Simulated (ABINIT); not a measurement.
# WC: single point with PBE

Crystal: WC.

```
W C
1.0
     0.00000    2.19268    2.19268
     2.19268    0.00000    2.19268
     2.19268    2.19268    0.00000
W C
1 1
Direct
  0.00000 0.00000 0.00000
  0.50000 0.50000 0.50000
```

Measurements of this composition are mostly on another form, of space group No. 187.

```json
{
 "Program": "ABINIT 10.8.3 (patched build)",
 "Task": "single point",
 "Functional": "PBE",
 "Potentials or basis": "JTH PAW PBE v2.0",
 "Cutoff": "517 eV",
 "k mesh": "10 × 10 × 10",
 "Occupations": "fermi-dirac, width 0.05 eV",
 "Spin": "no spin polarisation"
}
```

* Pressure: -0.9 GPa
* Band gap on the k mesh: none (metal or under the smearing width)
* Valence electrons inside the program's atomic spheres: W 11.78; C 2.49

Levels at points of the mesh, in eV from the Fermi level:
| k point | band 6 | band 7 | band 8 | band 9 | band 10 | band 11 | band 12 | band 13 |
| --- | --- | --- | --- | --- | --- | --- | --- | --- |
| (0.00, 0.00, 0.00) | -2.80 | -2.80 | -2.80 | -1.11 | -1.11 | -1.11 | -1.01 | -1.01 |
| (0.50, 0.00, 0.00) | -9.84 | -6.63 | -6.63 | 0.99 | 0.99 | 2.27 | 4.90 | 8.72 |
| (0.50, 0.50, 0.00) | -5.82 | -5.65 | -2.55 | -2.55 | 0.81 | 2.22 | 2.22 | 5.38 |

It took 19 s on 1 thread of Arm Neoverse V2, on a shared host, peak memory 0.1 GiB.

The run has no spin-orbit coupling, so splittings on W are missing.
